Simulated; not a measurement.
## Ge2Mo: band structure with LDA+U

Crystal: Ge2Mo.

```
CELL_PARAMETERS angstrom
-1.66010 1.66010 4.09319
1.66010 -1.66010 4.09319
1.66010 1.66010 -4.09319
ATOMIC_POSITIONS crystal
Mo 0.00000 0.00000 0.00000
Ge 0.33833 0.33833 0.00000
Ge 0.66167 0.66167 0.00000
```

The cell comes from a database or a generator and needn't be the stable form of this composition.

| Property | Result |
| --- | --- |
| Program | unnamed code |
| Task | band structure |
| Functional | LDA |
| Potentials or basis | built-in PAW |
| Cutoff | 420 eV (not typed: the program's choice for these potentials) |
| k mesh | 11 × 11 × 11 |
| Occupations | fermi-dirac, width 0.05 eV |
| Spin | no spin polarisation |
| Hubbard terms | Mo d U = 4 eV |
| Path | [["G", "X", "Y", "S", "G", "Z", "S1", "N", "P", "Y1", "Z"], ["X", "P"]] |
| Points for each segment of the path | 14 |
| Hubbard projectors | ortho-atomic (the default) |
| Double counting | fll (the default) |

* Pressure: -6.5 GPa
* Largest force: 0.260 eV/Å
* Band gap on the k mesh: none (metal or under the smearing width)

Forces in eV/Å, atoms in the order of the input:
```
Mo   0.000  0.000  0.000
Ge   0.000  0.000  0.260
Ge   0.000  0.000 -0.260
```

Stress tensor (GPa, compression positive):
```
-6.26  0.00  0.00
 0.00 -6.26  0.00
 0.00  0.00 -6.88
```

Levels at the corners of the path, in eV from the Fermi level:
| point | band 17 | band 18 | band 19 | band 20 | band 21 | band 22 | band 23 | band 24 | band 25 | band 26 |
| --- | --- | --- | --- | --- | --- | --- | --- | --- | --- | --- |
| Γ | -4.67 | -2.49 | -2.49 | -2.18 | 0.16 | 2.82 | 3.69 | 3.69 | 3.87 | 4.82 |
| X | -6.07 | -5.12 | -3.86 | -2.90 | -0.91 | 2.29 | 2.33 | 3.17 | 3.20 | 4.51 |
| Y | -5.00 | -4.14 | -3.87 | -2.79 | -1.49 | 1.86 | 2.01 | 2.17 | 4.78 | 5.35 |
| S | -6.34 | -2.41 | -2.22 | -2.09 | -0.37 | 1.74 | 3.34 | 3.85 | 4.31 | 4.62 |
| Γ | -4.67 | -2.49 | -2.49 | -2.18 | 0.16 | 2.82 | 3.69 | 3.69 | 3.87 | 4.82 |
| Z | -2.41 | -1.23 | -0.79 | -0.79 | -0.33 | -0.33 | 0.20 | 2.98 | 4.34 | 7.47 |
| S1 | -6.34 | -2.41 | -2.22 | -2.09 | -0.37 | 1.74 | 3.34 | 3.85 | 4.31 | 4.62 |
| N | -4.63 | -4.23 | -2.46 | -1.97 | -0.42 | 2.18 | 2.78 | 3.54 | 3.79 | 6.19 |
| P | -5.69 | -5.69 | -2.63 | -1.89 | -1.89 | 0.04 | 2.33 | 4.10 | 4.39 | 4.39 |
| Y1 | -5.00 | -4.14 | -3.87 | -2.79 | -1.49 | 1.86 | 2.01 | 2.17 | 4.78 | 5.35 |
| Z | -2.41 | -1.23 | -0.79 | -0.79 | -0.33 | -0.33 | 0.20 | 2.98 | 4.34 | 7.47 |
| X | -6.07 | -5.12 | -3.86 | -2.90 | -0.91 | 2.29 | 2.33 | 3.17 | 3.20 | 4.51 |
| P | -5.69 | -5.69 | -2.63 | -1.89 | -1.89 | 0.04 | 2.33 | 4.10 | 4.39 | 4.39 |

Eigenvalues of the final occupation matrices:
| site | spin | trace | eigenvalues |
| --- | --- | --- | --- |
| site 1 | 1 | 2.81 | 0.44 0.46 0.63 0.64 0.64 |

Wall time 5.7 s on 2 threads of Intel(R) Xeon(R) 6975P-C (Granite Rapids), on a shared host, peak memory 0.56 GiB.

Caveat: U without spin polarisation on a metal has little footing; the PAW data sets come from PBE, with cores solved anew for the run's functional, which leaves a small shift of forces and pressure; the U is typed as a test and isn't derived for this compound.
